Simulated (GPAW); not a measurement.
TiAl3:

```
Ti Al
1.0
     3.95567    0.00000    0.00000
     0.00000    3.95567    0.00000
     0.00000    0.00000    3.95567
Ti Al
1 3
Direct
  0.00000 0.00000 0.00000
  0.00000 0.50000 0.50000
  0.50000 0.00000 0.50000
  0.50000 0.50000 0.00000
```

The cell comes from a database or a generator and needn't be the stable form of this composition.

| Item | Value |
| --- | --- |
| Program | GPAW 26.7.0 |
| Task | relaxation of cell and atoms |
| Functional | PBEsol |
| Dispersion | D3(BJ) |
| Potentials or basis | PAW data sets generated in the run's folder for this functional |
| Cutoff | 600 eV |
| Basis | pw |
| k mesh | 7 × 7 × 7 |
| Occupations | fermi-dirac, width 0.05 eV |
| Spin | no spin polarisation |

At the start: pressure -4.8 GPa; volume 15.47 Å³/atom.

Task: How do energy, volume and symmetry change on relaxing?

Result: Over 3 steps the energy falls by 9.0 meV/atom and the volume is 14.80 Å³/atom (-4.3 %); space group Pm-3m (No. 221, to 0.05 Å).

Step by step:
```csv
step,energy change (eV),largest force (eV/Å),pressure (GPa),volume (Å³)
1,0.0000,0.0000,-4.77,61.90
2,-0.0082,0.0000,-4.26,61.59
3,-0.0360,0.0000,0.21,59.21
```

Final structure:
```xyz
4
Lattice="3.8977 0.0000 0.0000 0.0000 3.8977 0.0000 0.0000 0.0000 3.8977" Properties=species:S:1:pos:R:3 pbc="T T T"
Ti    0.0000    0.0000    0.0000
Al    0.0000    1.9488    1.9488
Al    1.9488    0.0000    1.9488
Al    1.9488    1.9488    0.0000
```

Caveat: the real-space grid changes only in steps as the cell moves; pairwise dispersion overbinds metals, which lowers pressure and volume.

Cost: the PBEsol+D3(BJ) cell relaxation behind this (4 atoms in its input) took 45 s of wall time on one thread of Arm Neoverse V2. The host was shared with other jobs, which can slow a run.
